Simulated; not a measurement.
**How far is PAW off for ZnNi?**

```yaml
crystal:
  lattice:
    - [2.88913, 0.00000, 0.00000]
    - [0.00000, 2.88913, 0.00000]
    - [0.00000, 0.00000, 2.88913]
  atoms:
    - { symbol: Zn, position: [0.50000, 0.50000, 0.50000] }
    - { symbol: Ni, position: [0.00000, 0.00000, 0.00000] }
```

Atoms are numbered in the order listed.

Structure from Materials Project entry mp-1486 (possibly hypothetical), not relaxed further.

Spin polarisation is left out, and whether a magnetic state lies lower isn't shown here.

Levels of theory: DFT, PBE, PAW with the program's default frozen-core files, fully relativistic files with spin-orbit coupling; DFT, PBE, all-electron LAPW, Dirac equation with spin-orbit coupling.

For PAW: a Γ-centred 13×13×13 k mesh, Fermi–Dirac smearing of 0.08 eV, cutoff 420 eV, no spin polarisation. LAPW targets a basis error of 1 meV/atom. The runs share mesh, smearing and spin set-up. Plane-wave (PAW) pressures include the program's estimate of the Pulay term.

Stress and pressure are positive in compression.

Levels count from the Fermi level.

```csv
quantity,PAW,LAPW
pressure (GPa),0.32,0.32
highest filled level at Γ (eV),-0.815,-0.815
lowest empty level at Γ (eV),6.981,6.975
highest filled level at X (eV),-0.135,-0.134
lowest empty level at X (eV),12.917,12.922
highest filled level at M (eV),-0.593,-0.594
lowest empty level at M (eV),3.426,3.425
```

Of two timed runs behind this (inputs of 2 atoms), the shorter needed 20 s of wall time and the longer 3 min, on one thread of AMD EPYC 7R43 (Zen 3). Launch command: `dft run input.yaml --threads 1 --pin off --max-ram 2048MiB --backend cpu --events-out ev --progress --plain --runs-dir out`. The hosts were shared with other jobs. The program was a development build.
